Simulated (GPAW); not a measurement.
Runs of GPAW 26.7.0 on GaP. It takes space group P6_3mc (No. 186, hexagonal). Conventional cell: a = 3.842 Å, b = 3.842 Å, c = 6.333 Å, α = 90.00°, β = 90.00°, γ = 120.00°. Ga (site symmetry 3m) has 4 P at 2.36 to 2.37 Å as nearest neighbours. P (site symmetry 3m) has 4 Ga at 2.36 to 2.37 Å as nearest neighbours. Measurements of this composition are mostly on another form, of space group No. 216.

```tsv
task	level	potentials or basis	spin	cell	k mesh	cutoff (eV)	smearing	optimizer	fmax	max steps	eigensolver	band path	mesh quality	gap on the mesh (eV)	pressure (GPa)	relaxed volume (Å³/atom)	largest force (eV/Å)
relaxation of cell and atoms	PBE	GPAW PAW data sets (gpaw-data 1.2.1), pw	off	relaxed	6 × 6 × 3	600	fermi-dirac 0.05 eV	FIRE	0.02 eV/Å	40	-	-	not flagged	(d)	-0.1	21.33	0.01
band structure	TPSS	GPAW PAW data sets (gpaw-data 1.2.1), pw	SOC, no magnetisation	as given	6 × 6 × 3	600	fermi-dirac 0.05 eV	-	-	-	davidson	GMKGALHA,LM,KH	not flagged	(c)	4.0	-	0.01
relaxation of cell and atoms	OLYP+D3(BJ)	PAW data sets generated in the run's folder for this functional, pw	off	relaxed to -2 GPa	6 × 6 × 3	600	fermi-dirac 0.05 eV	FIRE	0.02 eV/Å	60	davidson	-	not flagged	(b)	-2.0	-	0.01
band structure	vdW-DF-cx	GPAW PAW data sets (gpaw-data 1.2.1), pw	SOC, no magnetisation	as given	6 × 6 × 3	600	fermi-dirac 0.05 eV	-	-	-	-	GMKGALHA,LM,KH	not flagged	1.36	-	-	0.02
one-shot levels of the hybrid HSE06	LDA	the program's PAW data sets (release 1.2.1) made for this functional, pw	off	as given	5 × 5 × 3	500	fermi-dirac 0.05 eV	-	-	-	-	-	coarse	(a)	-0.7	-	0.01
relaxation of cell and atoms	RPBE	the program's PAW data sets (release 1.2.1) made for this functional, pw	off	relaxed	6 × 6 × 3	600	fermi-dirac 0.05 eV	BFGS	0.01 eV/Å	100	-	-	not flagged	1.29	0.0	21.85	-
band structure	MS2	GPAW PAW data sets (gpaw-data 1.2.1), pw	SOC, no magnetisation	as given	6 × 6 × 3	600	fermi-dirac 0.05 eV	-	-	-	-	GMKGALHA,LM,KH	not flagged	1.82	2.3	-	0.01
relaxation of cell and atoms	r2SCAN+D3(BJ)	GPAW PAW data sets (gpaw-data 1.2.1), pw	off	relaxed to 5 GPa	6 × 6 × 3	600	fermi-dirac 0.05 eV	LBFGS	0.02 eV/Å	40	-	-	not flagged	1.76	5.0	-	-
```

Q: Estimate the missing entries.

A: (a) 1.24; (b) 1.67; (c) 1.49; (d) 1.27.

Caveats: the data sets keep Ga 3d, Li 1s and Be 1s frozen, and some such compounds lay over 1.5 % in volume off other programs (some runs); an odd mesh through Γ misses points on the zone boundary, where band edges often lie (some runs); the real-space grid changes only in steps as the cell moves (some runs); the PAW data sets were made with another functional, which shifts forces and pressure a little (some runs); spin-orbit coupling was added after a scalar SCF, so levels and gaps hold it while energy, forces, pressure and moments don't (some runs); this program's spin-orbit splittings come out too wide for heavy elements (some runs); the cutoff is short for stress and forces, so pressures can be off by a GPa or more (some runs).

A k mesh can miss the band edges, and rows without SOC leave out spin-orbit coupling on Ga.

Timing: 8 timed runs behind this (inputs of 4 atoms) needed 44 s to 3.7 min of wall time each (median 2.4 min), on one thread of AMD EPYC 7R13 (Zen 3) or Intel Xeon Platinum 8259CL (Skylake/Cascade Lake). Of these: OLYP+D3(BJ) cell relaxation, 44 s; vdW-DF-cx band structure, 52 s; PBE cell relaxation, 1.7 min; TPSS band structure, 2.5 min; r2SCAN+D3(BJ) cell relaxation, 2.6 min; MS2 band structure, 3.7 min. Each time covers all that its run computed. The hosts were shared, so the times are rough.
